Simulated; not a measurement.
# Which way does LiBr + AgCl ⇌ LiCl + AgBr run?

Plane-wave DFT with scalar-relativistic PAW potentials, cutoff 420 eV, Γ-centred meshes chosen by cell and gap, Gaussian smearing with energies taken to zero width. Every cell was relaxed (cell and atoms) in a run of its own, within the symmetry of its start. Functional: PBE.

Total energies hold large constants for each element; a whole number of eV per atom of each element is taken off below, which cancels in a balanced reaction.

```tsv
compound	lowest structure computed	structures tried	V (Å³/atom)	gap on mesh (eV)	E (eV per formula unit, common shift removed)
LiBr	P6_3mc	6	25.65	4.92	-3.0174
AgCl	P6_3mc	10	27.83	1.31	-0.9515
LiCl	P6_3mc	6	20.98	5.94	-3.8856
AgBr	P6_3mc	8	31.44	1.14	-0.4461
```

Question: Work out the reaction energy at 0 K.

Answer: ΔE = E(LiCl) + E(AgBr) − E(LiBr) − E(AgCl) = -0.363 eV, or -35 kJ per mole of reaction (-91 meV/atom). The right side is lower: Li takes Cl and Ag takes Br. Pauling's electronegativities (Li 0.98, Ag 1.93; Br 2.96, Cl 3.16) would pair Li with Cl, the most ionic bond; the result follows that. All four are computed as solids; where they are solids at ordinary conditions entropy changes little. A lower structure that wasn't tried would shift the value, and mixed crystals may lie lower than either side. This functional puts LiBr lowest in P6_3mc, which isn't its usual phase at room temperature. This functional puts AgCl lowest in P6_3mc, which isn't its usual phase at room temperature. This functional puts LiCl lowest in P6_3mc, which isn't its usual phase at room temperature. This functional puts AgBr lowest in P6_3mc, which isn't its usual phase at room temperature.

An odd mesh misses points on the zone edge, so a gap read on it can be too wide.

Cost: 4 timed runs behind this (PBE cell relaxation; inputs of 4 atoms) took 2.2 to 36 s of wall time each, on 1 to 4 threads of various Arm Neoverse and Intel Xeon processors. Launch command of the longest: `dft run input.yaml --threads 1 --pin off --max-ram 2560MiB --backend cpu --events-out ev --progress --plain --runs-dir out`. The hosts were shared, and the program was a development build.
